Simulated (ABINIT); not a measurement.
# BiSe (Fm-3m) in ABINIT: equation of state

How stiff is BiSe in PBE, and what volume does it want? The cell is scaled to several volumes.

Everything below comes from runs of ABINIT 10.8.3 (patched build). Logs are shortened: lines on timing, memory, paths and dates and some standing lists are left out, and cuts for length are marked. The log counts tension as positive stress, the text compression.

## 1. The crystal as given

Symmetry: Fm-3m, No. 225, cubic system. The conventional cell has a = 5.990 Å, b = 5.990 Å, c = 5.990 Å, α = 90.00°, β = 90.00°, γ = 90.00°. Around Bi (site symmetry m-3m) lie 6 Se at 3.00 Å. Se (site symmetry m-3m) has 6 Bi at 3.00 Å as nearest neighbours.

Measurements of this composition are mostly on another form, of space group No. 164.

## 2. Equation of state, PBE

File run.abi:

```
ndtset 7
getwfk -1
scalecart1 3*0.9795861087
scalecart2 3*0.9864848297
scalecart3 3*0.9932883884
scalecart4 3*1.0000000000
scalecart5 3*1.0066227096
scalecart6 3*1.0131594038
scalecart7 3*1.0196128224

pp_dirpath "./"
pseudos "Bi.GGA_PBE-JTH.xml, Se.GGA_PBE-JTH.xml"

acell 3*1.0 Angstrom
rprim
     0.0000000000     2.9950000000     2.9950000000
     2.9950000000     0.0000000000     2.9950000000
     2.9950000000     2.9950000000     0.0000000000
ntypat 2
znucl 83 34
natom 2
typat 1 2
xred
     0.0000000000     0.0000000000     0.0000000000
     0.5000000000     0.5000000000     0.5000000000

ecut 22.0
pawecutdg 44.0
pawxcdev 0

kptopt 1
ngkpt 8 8 8
nshiftk 1
shiftk 0.0 0.0 0.0

ixc 11

nband 15
occopt 3
tsmear 0.00183747

nstep 100
tolvrs 1.0e-9

iomode 3
prtwf 1
prtden 0
prteig 0
prtebands 0
```

Potentials or basis: JTH PAW PBE v2.0.

Launch:

```sh
> abinit run.abi > log 2>&1
```

run.abo:

```text
.Version 10.8.3 of ABINIT
 DATASET    1 : space group Fm -3 m (#225); Bravais cF (face-center cubic)
================================================================================
 Values of the parameters that define the memory need for DATASET  1.
     intxc =       0    ionmov =       0      iscf =      17    lmnmax =      18
     lnmax =       6     mgfft =      36  mpssoang =       3    mqgrid =    3001
     natom =       2  nloc_mem =       2    nspden =       1   nspinor =       1
    nsppol =       1      nsym =      48    n1xccc =       1    ntypat =       2
    occopt =       3   xclevel =       2
       mpw =        1700          nfft =       46656          nkpt =          29
 PAW method is used; the additional fine FFT grid is defined by:
   mgfftf=        48    nfftf =    110592
================================================================================
================================================================================
[... 71 lines left out ...]
 DATASET    7 : space group Fm -3 m (#225); Bravais cF (face-center cubic)
================================================================================
 Values of the parameters that define the memory need for DATASET  7.
     intxc =       0    ionmov =       0      iscf =      17    lmnmax =      18
     lnmax =       6     mgfft =      36  mpssoang =       3    mqgrid =    3001
     natom =       2  nloc_mem =       2    nspden =       1   nspinor =       1
    nsppol =       1      nsym =      48    n1xccc =       1    ntypat =       2
    occopt =       3   xclevel =       2
       mpw =        1924          nfft =       46656          nkpt =          29
 PAW method is used; the additional fine FFT grid is defined by:
   mgfftf=        50    nfftf =    125000
================================================================================
================================================================================

--------------------------------------------------------------------------------
------------- Echo of variables that govern the present computation ------------
--------------------------------------------------------------------------------
 -outvars: echo values of preprocessed input variables --------
            acell      1.8897261259E+00  1.8897261259E+00  1.8897261259E+00 Bohr
              amu      2.08980370E+02  7.89600000E+01
             ecut      2.20000000E+01 Hartree
           getwfk          -1
              ixc          11
           jdtset        1    2    3    4    5    6    7
         kptrlatt        8    0    0      0    8    0      0    0    8
          kptrlen1     6.27253794E+01
          kptrlen2     6.31671220E+01
          kptrlen3     6.36027711E+01
          kptrlen4     6.40325325E+01
          kptrlen5     6.44566014E+01
          kptrlen6     6.48751625E+01
          kptrlen7     6.52883912E+01
            natom           2
            nband          15
           ndtset           7
            ngfft          36      36      36
          ngfftdg1         48      48      48
          ngfftdg2         48      48      48
          ngfftdg3         48      48      48
          ngfftdg4         48      48      48
          ngfftdg5         50      50      50
          ngfftdg6         50      50      50
          ngfftdg7         50      50      50
             nkpt          29
            nstep         100
             nsym          48
           ntypat           2
           occopt           3
        pawecutdg      4.40000000E+01 Hartree
         pawxcdev           0
           prtden           0
        prtebands           0
           prteig           0
            rprim1     0.0000000000E+00  2.9338603956E+00  2.9338603956E+00
                       2.9338603956E+00  0.0000000000E+00  2.9338603956E+00
                       2.9338603956E+00  2.9338603956E+00  0.0000000000E+00
            rprim2     0.0000000000E+00  2.9545220650E+00  2.9545220650E+00
                       2.9545220650E+00  0.0000000000E+00  2.9545220650E+00
                       2.9545220650E+00  2.9545220650E+00  0.0000000000E+00
            rprim3     0.0000000000E+00  2.9748987233E+00  2.9748987233E+00
                       2.9748987233E+00  0.0000000000E+00  2.9748987233E+00
                       2.9748987233E+00  2.9748987233E+00  0.0000000000E+00
            rprim4     0.0000000000E+00  2.9950000000E+00  2.9950000000E+00
                       2.9950000000E+00  0.0000000000E+00  2.9950000000E+00
                       2.9950000000E+00  2.9950000000E+00  0.0000000000E+00
            rprim5     0.0000000000E+00  3.0148350153E+00  3.0148350153E+00
                       3.0148350153E+00  0.0000000000E+00  3.0148350153E+00
                       3.0148350153E+00  3.0148350153E+00  0.0000000000E+00
            rprim6     0.0000000000E+00  3.0344124144E+00  3.0344124144E+00
                       3.0344124144E+00  0.0000000000E+00  3.0344124144E+00
                       3.0344124144E+00  3.0344124144E+00  0.0000000000E+00
            rprim7     0.0000000000E+00  3.0537404031E+00  3.0537404031E+00
                       3.0537404031E+00  0.0000000000E+00  3.0537404031E+00
                       3.0537404031E+00  3.0537404031E+00  0.0000000000E+00
          spgroup         225
           tolvrs      1.00000000E-09
           tsmear      1.83747000E-03 Hartree
            typat      1  2
           useylm           1
           xangst1     0.0000000000E+00  0.0000000000E+00  0.0000000000E+00
                       2.9338603956E+00  2.9338603956E+00  2.9338603956E+00
           xangst2     0.0000000000E+00  0.0000000000E+00  0.0000000000E+00
                       2.9545220650E+00  2.9545220650E+00  2.9545220650E+00
           xangst3     0.0000000000E+00  0.0000000000E+00  0.0000000000E+00
                       2.9748987233E+00  2.9748987233E+00  2.9748987233E+00
           xangst4     0.0000000000E+00  0.0000000000E+00  0.0000000000E+00
                       2.9950000000E+00  2.9950000000E+00  2.9950000000E+00
           xangst5     0.0000000000E+00  0.0000000000E+00  0.0000000000E+00
                       3.0148350153E+00  3.0148350153E+00  3.0148350153E+00
           xangst6     0.0000000000E+00  0.0000000000E+00  0.0000000000E+00
                       3.0344124144E+00  3.0344124144E+00  3.0344124144E+00
           xangst7     0.0000000000E+00  0.0000000000E+00  0.0000000000E+00
                       3.0537404031E+00  3.0537404031E+00  3.0537404031E+00
            xcart1     0.0000000000E+00  0.0000000000E+00  0.0000000000E+00
                       5.5441926392E+00  5.5441926392E+00  5.5441926392E+00
            xcart2     0.0000000000E+00  0.0000000000E+00  0.0000000000E+00
                       5.5832375357E+00  5.5832375357E+00  5.5832375357E+00
            xcart3     0.0000000000E+00  0.0000000000E+00  0.0000000000E+00
                       5.6217438393E+00  5.6217438393E+00  5.6217438393E+00
            xcart4     0.0000000000E+00  0.0000000000E+00  0.0000000000E+00
                       5.6597297471E+00  5.6597297471E+00  5.6597297471E+00
            xcart5     0.0000000000E+00  0.0000000000E+00  0.0000000000E+00
                       5.6972124936E+00  5.6972124936E+00  5.6972124936E+00
            xcart6     0.0000000000E+00  0.0000000000E+00  0.0000000000E+00
                       5.7342084162E+00  5.7342084162E+00  5.7342084162E+00
            xcart7     0.0000000000E+00  0.0000000000E+00  0.0000000000E+00
                       5.7707330215E+00  5.7707330215E+00  5.7707330215E+00
             xred      0.0000000000E+00  0.0000000000E+00  0.0000000000E+00
                       5.0000000000E-01  5.0000000000E-01  5.0000000000E-01
            znucl       83.00000   34.00000

================================================================================

 chkinp: Checking input parameters for consistency, jdtset=   1.

 chkinp: Checking input parameters for consistency, jdtset=   2.
[... 40 lines left out ...]
 getcut: wavevector=  0.0000  0.0000  0.0000  ngfft=  48  48  48
         ecut(hartree)=     44.000   => boxcut(ratio)=   2.05020

--- Pseudopotential description ------------------------------------------------
- pspini: atom type   1  psp file is ./Bi.GGA_PBE-JTH.xml
 Pseudopotential format is: paw10
 basis_size (lnmax)=  6 (lmn_size= 18), orbitals=   0   0   1   1   2   2
 Spheres core radius: rc_sph= 2.41230754
 Shapefunction is BESSEL type: shapef(r,l)=aa(1,l)*jl(q(1,l)*r)+aa(2,l)*jl(q(2,l)*r)
 Radius for shape functions =  2.20555141
 Compensation charge density is not taken into account in XC energy/potential

- pspini: atom type   2  psp file is ./Se.GGA_PBE-JTH.xml
 Pseudopotential format is: paw10
 basis_size (lnmax)=  4 (lmn_size=  8), orbitals=   0   0   1   1
 Spheres core radius: rc_sph= 2.21132333
 Shapefunction is BESSEL type: shapef(r,l)=aa(1,l)*jl(q(1,l)*r)+aa(2,l)*jl(q(2,l)*r)
 Radius for shape functions =  2.00656599
 Compensation charge density is not taken into account in XC energy/potential

   1.24233745E+03                                ecore*ucvol(ha*bohr**3)
--------------------------------------------------------------------------------

[... 1245 lines left out ...]
-Cartesian components of stress tensor (GPa)         [Pressure=  1.6226E+00 GPa]
- sigma(1 1)= -1.62264526E+00  sigma(3 2)=  0.00000000E+00
- sigma(2 2)= -1.62264526E+00  sigma(3 1)=  0.00000000E+00
- sigma(3 3)= -1.62264526E+00  sigma(2 1)=  0.00000000E+00

== END DATASET(S) ==============================================================
================================================================================

 -outvars: echo values of variables after computation  --------
            acell      1.8897261259E+00  1.8897261259E+00  1.8897261259E+00 Bohr
           etotal1    -8.1735094996E+01
           etotal2    -8.1737637570E+01
           etotal3    -8.1739698386E+01
           etotal4    -8.1741323801E+01
           etotal5    -8.1742554892E+01
           etotal6    -8.1743430229E+01
           etotal7    -8.1743983305E+01
            fcart1    -0.0000000000E+00 -0.0000000000E+00 -0.0000000000E+00
                      -0.0000000000E+00 -0.0000000000E+00 -0.0000000000E+00
            fcart2    -0.0000000000E+00 -0.0000000000E+00 -0.0000000000E+00
                      -0.0000000000E+00 -0.0000000000E+00 -0.0000000000E+00
            fcart3    -0.0000000000E+00 -0.0000000000E+00 -0.0000000000E+00
                      -0.0000000000E+00 -0.0000000000E+00 -0.0000000000E+00
            fcart4    -0.0000000000E+00 -0.0000000000E+00 -0.0000000000E+00
                      -0.0000000000E+00 -0.0000000000E+00 -0.0000000000E+00
            fcart5    -0.0000000000E+00 -0.0000000000E+00 -0.0000000000E+00
                      -0.0000000000E+00 -0.0000000000E+00 -0.0000000000E+00
[... 38 lines left out ...]
                       0.0000000000E+00  0.0000000000E+00  0.0000000000E+00
           xangst1     0.0000000000E+00  0.0000000000E+00  0.0000000000E+00
                       2.9338603956E+00  2.9338603956E+00  2.9338603956E+00
           xangst2     0.0000000000E+00  0.0000000000E+00  0.0000000000E+00
                       2.9545220650E+00  2.9545220650E+00  2.9545220650E+00
           xangst3     0.0000000000E+00  0.0000000000E+00  0.0000000000E+00
                       2.9748987233E+00  2.9748987233E+00  2.9748987233E+00
           xangst4     0.0000000000E+00  0.0000000000E+00  0.0000000000E+00
                       2.9950000000E+00  2.9950000000E+00  2.9950000000E+00
           xangst5     0.0000000000E+00  0.0000000000E+00  0.0000000000E+00
                       3.0148350153E+00  3.0148350153E+00  3.0148350153E+00
           xangst6     0.0000000000E+00  0.0000000000E+00  0.0000000000E+00
                       3.0344124144E+00  3.0344124144E+00  3.0344124144E+00
           xangst7     0.0000000000E+00  0.0000000000E+00  0.0000000000E+00
                       3.0537404031E+00  3.0537404031E+00  3.0537404031E+00
             xred      0.0000000000E+00  0.0000000000E+00  0.0000000000E+00
                       5.0000000000E-01  5.0000000000E-01  5.0000000000E-01
 Calculation completed.
```

It took 3 min on 1 thread of Arm Neoverse V1, shared host; peak memory 0.17 GiB.

What came out:

- Equilibrium volume: 29.27 Å³/atom (rough: see the caveat)
- Bulk modulus: 56 GPa (rough)

Energy against volume, from the lowest point:
```
volume (Å³/atom)  energy (meV/atom)
          25.253             120.93
          25.791              86.34
          26.328              58.30
          26.865              36.18
          27.403              19.43
          27.940               7.52
          28.477               0.00
```

Caveat: pressures at fixed basis lie under the slope of the energies; the minimum lies near or beyond the end of the volumes run.
